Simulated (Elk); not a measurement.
**MgS (Niningerite) in Elk: the effect of functional**

The system is MgS (Niningerite).

```xyz
2
Lattice="0.0000 2.6016 2.6016 2.6016 0.0000 2.6016 2.6016 2.6016 0.0000" Properties=species:S:1:pos:R:3 pbc="T T T"
S     2.6016    2.6016    2.6016
Mg    0.0000    0.0000    0.0000
```

Alike in all runs:

| Quantity | Value |
| --- | --- |
| Program | Elk 11.2.3 (patched build) |
| Task | band structure |
| Potentials or basis | APW+lo |
| rgkmax | 8 |
| k mesh | 9 × 9 × 9 |
| Occupations | fermi-dirac, width 0.05 eV |
| Spin | no spin polarisation |

```tsv
functional	gap on the mesh (eV)
LDA	?
PBEsol	2.84
TB-mBJ	4.13
```

**Question.** What does the run with functional LDA give?

**Answer.** gap on the mesh 2.69 eV.

Caveats: the mesh misses the band edges, which the band path finds closer together; this is a model potential without an energy functional, so only levels have meaning (some runs).

Runs at the PBE level aren't shown here.

Wall times with 2 atoms in the input: LDA band structure, 8.1 s; PBEsol band structure, 8.3 s; TB-mBJ band structure, 33 s. They ran on 2 threads of Intel Xeon Platinum 8581C (Emerald Rapids). The times give a sense of scale, and aren't a controlled comparison. The hosts were shared, so the times are rough.
